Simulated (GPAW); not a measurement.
Crystal: C.

```xyz
2
Lattice="0.0000 1.7834 1.7834 1.7834 0.0000 1.7834 1.7834 1.7834 0.0000" Properties=species:S:1:pos:R:3 pbc="T T T"
C     1.5249    1.7105    1.5709
C     2.9336    2.7480    2.8876
```

This isn't the form of C at room conditions, which is graphite.

The cell isn't the ideal one: all atoms moved at random, sigma 0.25 Å a component.

* Program: GPAW 26.7.0
* Task: relaxation of the atoms
* Functional: MS2
* Potentials or basis: GPAW PAW data sets (gpaw-data 1.2.1)
* Cutoff: 800 eV
* Basis: pw
* k mesh: 8 × 8 × 8
* Occupations: fermi-dirac, width 0.05 eV
* Spin: no spin polarisation

At the start: volume 5.67 Å³/atom.

**Question.** Where does the relaxation end?

**Answer.** Over 11 steps the energy falls by 2010.9 meV/atom; space group Fd-3m (No. 227, to 0.05 Å).

The path:
```
step  energy change (eV)  largest force (eV/Å)
   1              0.0000               16.1055
   2             -1.5712                5.7727
   3             -2.0263                3.1884
   4             -2.4501                4.7077
   5             -3.1227                9.8668
   6             -3.6575                5.9891
   7             -3.8429                4.0516
   8             -3.6940                5.2224
   9             -4.0187                0.4952
  10             -4.0217                0.0667
  11             -4.0217                0.0080
```

Final structure:
```cif
data_structure
_symmetry_space_group_name_H-M 'P 1'
_symmetry_Int_Tables_number 1
_cell_length_a 2.5221
_cell_length_b 2.5221
_cell_length_c 2.5221
_cell_angle_alpha 60.000
_cell_angle_beta 60.000
_cell_angle_gamma 60.000
_cell_volume 11.34
loop_
_atom_site_label
_atom_site_type_symbol
_atom_site_fract_x
_atom_site_fract_y
_atom_site_fract_z
_atom_site_occupancy
C1 C 0.49997 0.50003 0.50003 1
C2 C 0.75002 0.74998 0.74997 1
```

Caveat: the k mesh is coarse; the real-space grid changes only in steps as the cell moves; the PAW data sets were made with another functional, which shifts forces and pressure a little.

The MS2 relaxation behind this (2 atoms in its input) took 17 min on one thread of Arm Neoverse V2. The host was shared with other jobs, which can slow a run.
